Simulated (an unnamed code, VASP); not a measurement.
## NiO2: VASP beside the unnamed code

Contents of INCAR:

```
SYSTEM = NiO2
ALGO = Normal
EDIFF = 1E-7
ENCUT = 520
GGA = PS
ISIF = 2
ISMEAR = -1
ISPIN = 2
LASPH = .TRUE.
LCHARG = .FALSE.
LMAXMIX = 4
LORBIT = 11
LREAL = .FALSE.
LWAVE = .FALSE.
MAGMOM = 1 0 0
NBANDS = 22
NELM = 120
PREC = Accurate
SIGMA = 0.05
```

The input KPOINTS:

```
k-points
0
G
  11 11 6
  0 0 0
```

Contents of POSCAR:

```
NiO2
1.0
    2.3879370572     -1.3783266343      0.0000000000
    2.3879370572      1.3783266343      0.0000000000
   -1.5745105776      0.0000000000      4.4329266379
Ni O
1 2
Direct
    0.0000000000      0.0000000000      0.0000000000
    0.2620000000      0.2620000000      0.7690000000
    0.7380000000      0.7380000000      0.2310000000
```

File input.yaml:

```yaml
crystal:
  lattice:
    - [2.3879370572, -1.3783266343, 0.0]
    - [2.3879370572, 1.3783266343, 0.0]
    - [-1.5745105776, 0.0, 4.4329266379]
  atoms:
    - { symbol: Ni, position: [0.0, 0.0, 0.0], spin: 1.0 }
    - { symbol: O, position: [0.262, 0.262, 0.769] }
    - { symbol: O, position: [0.738, 0.738, 0.231] }
hamiltonian:
  xc: pbesol
  pseudopotentials: { kind: paw }
magnetization:
  spin_polarized: true
kpoints:
  mp_grid: { grid: [11, 11, 6] }
scf:
  occupations: { method: fermi_dirac, width: 0.05 }
output:
  forces: true
  stress: true
  eigenvalues: true
  write_density: true
  write_potential: true
  elf: true
  volumetric_format: npy
```

Change from the starting cell: volume scaled by 0.94.

Alike in both runs: task single point; functional PBEsol; k mesh 11 × 11 × 6; occupations fermi-dirac, width 0.05 eV; collinear spin, ferromagnetic start.

|  | VASP | unnamed code |
| --- | --- | --- |
| version | VASP 6.6.1 | unnamed code |
| potentials or method | VASP PAW PBE potentials, release 64 (Ni, O) | unnamed-code PAW |
| plane-wave cutoff (eV) | 520 | 420 |
| valence electrons in the cell | 22 | 30 |

```tsv
	VASP	unnamed code	unnamed code less VASP
gap on the k mesh at the Fermi level (eV)	0.70	0.73	+0.029
least direct gap on the mesh (eV)	0.87	0.90	+0.027
pressure (GPa)	-6.7	-7.2	-0.59
largest component of the traceless stress (GPa)	6.40	6.28	-0.120
rms of the force components (eV/Å)	0.675	0.713	+0.0371
net moment per atom (μB)	0.00	0.00	0.000
```

Atom by atom the forces differ by 0.038 eV/Å (rms over components). The two sets of potentials don't hold the same shells in valence.

Caveats: the PAW data sets were made with another functional, which shifts forces and pressure a little (VASP); an odd mesh through Γ misses points on the zone boundary, where band edges often lie (VASP); odd divisions of the mesh miss points on the zone boundary, where band edges often lie, so the gap on the mesh can be too wide (unnamed code); the pressure holds a Pulay correction of +1.0 GPa for the finite cutoff (unnamed code); the PAW data sets come from PBE, with cores solved anew for the run's functional, which leaves a small shift of forces and pressure (unnamed code); forces of over 1 eV/Å show positions far from the minimum, so gaps and moduli don't describe the material at rest (unnamed code); the starting moments weren't kept (unnamed code).

Time and hardware:

|  | VASP | unnamed code |
| --- | --- | --- |
| wall time | not given | 17 s |
| run on | 1 core | 1 thread |
| processor | Intel Xeon 6975P-C (Granite Rapids) | Intel Xeon at 2.3 GHz |
| launch command | `mpirun -np 1 vasp_std > vasp.out` | `dft run input.yaml --threads 1 --pin off --max-ram 3584MiB --backend cpu --events-out ev --progress --plain --runs-dir out` |

Each time is that of a single run on a host shared with other jobs, which can slow it. A time includes anything else that the run computed. The unnamed code was a development build.
